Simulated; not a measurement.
One structure, 3 elements: NbN, NbP, NbAs

Plane-wave DFT with scalar-relativistic PAW potentials, cutoff 420 eV, Γ-centred meshes chosen by cell and gap, Gaussian smearing with energies taken to zero width. Every cell was relaxed (cell and atoms) in a run of its own, within the symmetry of its start. Functional: PBEsol.

All members share space group P-6m2 and the same sites; only the element on one set of sites changes (N, P, As). Members needn't be the stable form of their composition. Energies over the elements, where given, are against the elements' standard states in the same functional (H₂, N₂, O₂ and halogens uncorrected, Hg as a solid). The first member:

Space group P-6m2 (No. 187). a = 2.935 Å, b = 2.935 Å, c = 2.857 Å, α = 90.00°, β = 90.00°, γ = 120.00°
```tsv
atom	site	symmetry	x	y	z
Nb	1b	-6m2	0.0000	0.0000	0.5000
N	1e	-6m2	0.6667	0.3333	0.0000
```

| compound | V (Å³/atom) | a (Å) | c (Å) | energy over elements (eV/atom) |
| --- | --- | --- | --- | --- |
| NbN | 10.65 | 2.935 | 2.857 | -1.328 |
| NbAs | 17.13 | 3.381 | 3.461 | -0.748 |

Question: Predict the member with P.

Answer: V (Å³/atom) 15.59, a (Å) 3.292, c (Å) 3.322, energy over elements (eV/atom) -1.095. Interpolating linearly in period between N and As would give 13.89 Å³/atom (10.9 % too small), with -1.038 eV/atom over the elements. Over the whole series the volume grows at each step down the group; all are metallic on the mesh; binding against the elements weakens. Less electronegative, larger anions gain less from charge transfer and lattice energy, in line with the weaker binding.

Run times: 7 timed runs behind this needed 1 s to 2 min of wall time each (median 6.3 s), on 1 to 4 threads of Arm Neoverse V1 (where recorded). Launch command of the longest: `dft run input.yaml --threads 1 --pin off --max-ram 1331MiB --backend cpu --events-out ev --progress --plain --runs-dir out`. Some hosts were shared, so the times are rough. The program was a development build.
